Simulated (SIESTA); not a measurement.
# HgSe in SIESTA: the effect of strain zz

The system is HgSe.

```
CELL_PARAMETERS angstrom
0.00000 3.03900 2.91744
3.03900 0.00000 2.91744
3.03900 3.03900 0.00000
ATOMIC_POSITIONS crystal
Hg 0.00000 0.00000 0.00000
Se 0.75000 0.75000 0.75000
```

The cell isn't the ideal one: cell strained along z.

Alike in all runs:

- Program: SIESTA 5.4.2
- Task: single point
- Functional: PBE
- Potentials or basis: PseudoDojo 0.4 standard (PBE files)
- Basis: DZP (energy shift 0.003 Ry; two zetas on semicore shells)
- Grid cutoff: 800 Ry
- Energy shift: 0.003 Ry
- k mesh: 8 × 8 × 8
- Occupations: fermi-dirac, width 0.05 eV
- Spin: no spin polarisation

| strain zz | pressure (GPa) |
| --- | --- |
| -0.04 | 8.9 |
| -0.02 | 7.2 |
| -0.01 | 6.4 |
| 0 | 5.7 |
| 0.01 | 5.1 |
| 0.02 | 4.4 |
| 0.04 | ? |

Task: What does the run with strain zz 0.04 give?

Result: Pressure 3.2 GPa.

Worked out: A parabola through the other rows of the pressure, of slope -48.2 GPa per unit of strain zz there, extrapolates to 3.4 GPa, against the run's 3.2.

Caveats: short orbitals over semicore shells can move pressures by several GPa; the basis of atomic orbitals isn't converged, which shifts pressures, moduli and gaps.

Timing: 7 timed runs behind this (PBE single point; inputs of 2 atoms) took 24 to 30 s of wall time each (median 26 s), on one thread of Arm Neoverse V1. Launch command of the longest: `siesta HgSe.fdf > HgSe.out 2>&1`. The hosts were shared, so the times are rough.
